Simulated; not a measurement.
An 8-atom cell of WO3 started from a crystallographic database, relaxed with r2SCAN: 5 runs, each a construction of maximally localised Wannier functions. It is tetragonal, P4/nmm (No. 129); conventional cell a = 5.300 Å, c = 3.969 Å, 13.94 Å³ an atom. W has 6 O at 1.74–2.23 Å; O has 2 W at 1.89 Å; O has 2 W at 1.74–2.23 Å. The values are computed, spin-unpolarised, and not measurements.

```yaml
crystal:
  lattice:
    - [5.30049, 0.00000, 0.00000]
    - [0.00000, 5.30049, 0.00000]
    - [0.00000, 0.00000, 3.96941]
  atoms:
    - { symbol: W, position: [0.50000, 0.00000, 0.93004] }
    - { symbol: W, position: [0.00000, 0.50000, 0.06996] }
    - { symbol: O, position: [0.25000, 0.75000, 0.00000] }
    - { symbol: O, position: [0.75000, 0.75000, 0.00000] }
    - { symbol: O, position: [0.75000, 0.25000, 0.00000] }
    - { symbol: O, position: [0.25000, 0.25000, 0.00000] }
    - { symbol: O, position: [0.50000, 0.00000, 0.49189] }
    - { symbol: O, position: [0.00000, 0.50000, 0.50811] }
```

Windows count from the top of the filled bands; a dash means that no such window was set (without an outer window there is no disentanglement).

| functional | SCF mesh | trial orbitals | functions | mesh | window (eV) | frozen (eV) | Ω total (Å²) | Ω invariant (Å²) | largest spread (Å²) | least projectability | interpolation miss of the model's filled bands (eV, to the nearest computed level) |
| --- | --- | --- | --- | --- | --- | --- | --- | --- | --- | --- | --- |
| PBE | 4×4×6 | O s, O p | 24 | 4×4×4 | – | – | 22.55 | 19.46 | 1.15 | 0.74 | 0.061 |
| PBE | 4×4×6 | O s, O p | 24 | 2×2×4 | – | – | 20.66 | 17.67 | 0.95 | 0.74 | 0.231 |
| PBE | 4×4×6 | O s, O p | 24 | 4×4×6 | – | – | 22.84 | 19.74 | 1.16 | 0.74 | 0.062 |
| PBE | 4×4×6 | O p | 18 | 4×4×4 | – | – | 22.06 | 21.35 | 1.36 | 0.74 | 0.061 |
| r2SCAN | 4×4×6 | O s, O p | 24 | 4×4×4 | – | – | 21.98 | 18.95 | 1.10 | 0.75 | 0.051 |

For O s, O p with PBE the spread goes 20.66 Å² (2×2×4), 22.55 Å² (4×4×4), 22.84 Å² (4×4×6): finite differences on a coarse mesh understate it.

No spin-orbit coupling is included; it can move band edges with weight on the heavy atoms by tenths of an eV.

Cost: 5 timed runs behind this (inputs of 8 atoms) took 5 to 12 s of wall time each (median 7 s), on 4 threads of Arm Neoverse V1. Launch command: `dft run input.yaml --threads 4 --pin off --max-ram 5529MiB --backend cpu --events-out ev --progress --plain --runs-dir out`. The hosts were shared, and the program was a development build.
